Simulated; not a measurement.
YCl under changes of volume

One of the cells (27.969 Å³/atom); the others are scaled copies at fixed shape and fractional positions:

```xyz
4
Lattice="1.8761 1.0832 9.1750 -1.8761 1.0832 9.1750 0.0000 -2.1664 9.1750" Properties=species:S:1:pos:R:3 pbc="T T T"
Y     0.0000    0.0000   21.5568
Y     0.0000    0.0000    5.9682
Cl    0.0000    0.0000   16.8370
Cl    0.0000    0.0000   10.6880
```

- Program: an electronic-structure code
- Functional: r2SCAN
- Potentials or basis: built-in PAW
- Cutoff: 500 eV (not typed: the program's choice for these potentials)
- k mesh: 8 × 8 × 8
- Occupations: fermi-dirac, width 0.05 eV
- Spin: no spin polarisation

| volume (Å³/atom) | energy over the lowest point (meV/atom) | pressure (GPa) | largest force (eV/Å) |
| --- | --- | --- | --- |
| 26.291 | ? | ? | ? |
| 26.850 | 22.52 | 3.9 | 0.428 |
| 27.409 | 11.18 | 2.7 | 0.270 |
| 27.969 | 3.85 | 1.6 | 0.201 |
| 28.528 | 0.23 | 0.5 | 0.248 |
| 29.087 | 0.00 | -0.4 | 0.287 |
| 29.647 | 2.89 | -1.3 | 0.319 |

**Question.** What does the run at 26.291 Å³/atom give?

**Answer.** Energy over the lowest point 38.20 meV/atom; pressure 5.2 GPa; largest force 0.599 eV/Å.

Worked out: A Birch-Murnaghan fit of order 3 (a polynomial in V^(-2/3)) to the other rows has its minimum at 28.85 Å³/atom with B0 = V·E''(V) = 48 GPa and B' = 3.4 at fixed shape and positions, which overstates the stiffness. It gives 38.24 meV/atom at 26.291 Å³/atom, against the run's 38.20, and -dE/dV = 5.2 GPa, against 5.2.

Energies are extrapolated to zero smearing.

Caveats: the PAW data sets come from PBE, with cores solved anew for the run's functional, which leaves a small shift of forces and pressure.

Cost: 7 timed runs behind this (r2SCAN single point; inputs of 4 atoms) needed 11 to 19 s of wall time each (median 14 s), on 2 threads of Arm Neoverse V1. Launch command: `dft run input.yaml --threads 2 --pin off --max-ram 5632MiB --backend cpu --events-out ev --progress --plain --runs-dir out`. The hosts were shared, so the times are rough. The program was a development build.
